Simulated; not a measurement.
# Which way does SnO2 + HfS2 ⇌ SnS2 + HfO2 run?

Plane-wave DFT with scalar-relativistic PAW potentials, cutoff 420 eV, Γ-centred meshes chosen by cell and gap, Gaussian smearing with energies taken to zero width. Every cell was relaxed (cell and atoms) in a run of its own, within the symmetry of its start. Functional: PBE.

Total energies hold large constants for each element; a whole number of eV per atom of each element is taken off below, which cancels in a balanced reaction.

| compound | lowest structure computed | structures tried | V (Å³/atom) | gap on mesh (eV) | E (eV per formula unit, common shift removed) |
| --- | --- | --- | --- | --- | --- |
| SnO2 | P4_2/mnm | 10 | 12.58 | 0.68 | -4.9846 |
| HfS2 | P-3m1 | 7 | 26.39 | 1.25 | -5.2130 |
| SnS2 | P6_3mc | 9 | 27.64 | 1.51 | -1.4851 |
| HfO2 | I4_1/amd | 11 | 14.33 | 4.43 | -10.6928 |

Work out the reaction energy at 0 K.

ΔE = E(SnS2) + E(HfO2) − E(SnO2) − E(HfS2) = -1.980 eV, or -191 kJ per mole of reaction (-330 meV/atom). The right side is lower: Sn takes S and Hf takes O. Pauling's electronegativities (Hf 1.3, Sn 1.96; O 3.44, S 2.58) would pair Hf with O, the most ionic bond; the result follows that. All four are computed as solids; where they are solids at ordinary conditions entropy changes little. A lower structure that wasn't tried would shift the value, and mixed crystals may lie lower than either side. This functional puts SnS2 lowest in P6_3mc, which isn't its usual phase at room temperature. This functional puts HfO2 lowest in I4_1/amd, which isn't its usual phase at room temperature.

Spin-orbit coupling is left out, which matters for the bands of heavy elements. Each cell of HfS2, SnS2 holds layers, and where no dispersion correction was added their binding is poorly described.

Run times: 4 timed runs behind this (PBE cell relaxation; inputs of 3 to 6 atoms) needed 12 s to 2 min of wall time each, on 1 to 4 threads of various AMD EPYC, Arm Neoverse and Intel Xeon processors. Launch command of the longest: `dft run input.yaml --threads 1 --pin off --max-ram 2560MiB --backend cpu --events-out ev --progress --plain --runs-dir out`. The hosts were shared with other jobs. The program was a development build.
